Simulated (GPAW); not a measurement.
The system is Ta2CN.

```
Ta N C
1.0
     3.14677    0.00000    0.00000
     0.00000    3.14677    0.00000
     0.00000    0.00000    4.45770
Ta N C
2 1 1
Direct
  0.50000 0.50000 0.50000
  0.00000 0.00000 0.00000
  0.50000 0.50000 0.00000
  0.00000 0.00000 0.50000
```

The cell comes from a database or a generator and needn't be the stable form of this composition.

Base run:

```yaml
Program: GPAW 26.7.0
Functional: PBEsol
Potentials_or_basis: PAW data sets generated in the run's folder for this functional
Cutoff: 800 eV
Basis: pw
k_mesh: 7 × 7 × 5
Occupations: fermi-dirac, width 0.05 eV
Spin: no spin polarisation
Hubbard_terms: Ta d U = 3 eV
```

Its results: pressure -2.4 GPa.

Question: The run is repeated on the same cell with these changes: hubbard terms from Ta d U = 3 eV to Ta d U = 6 eV. What comes out?

Answer: Pressure 6.5 GPa.

Caveats: U without spin polarisation on a metal has little footing.

Time and hardware: two timed runs behind this (PBEsol+U band structure; inputs of 4 atoms) took 52 s of wall time each, on one thread of AMD EPYC 9R45 (Zen 5). The hosts were shared, so the times are rough.
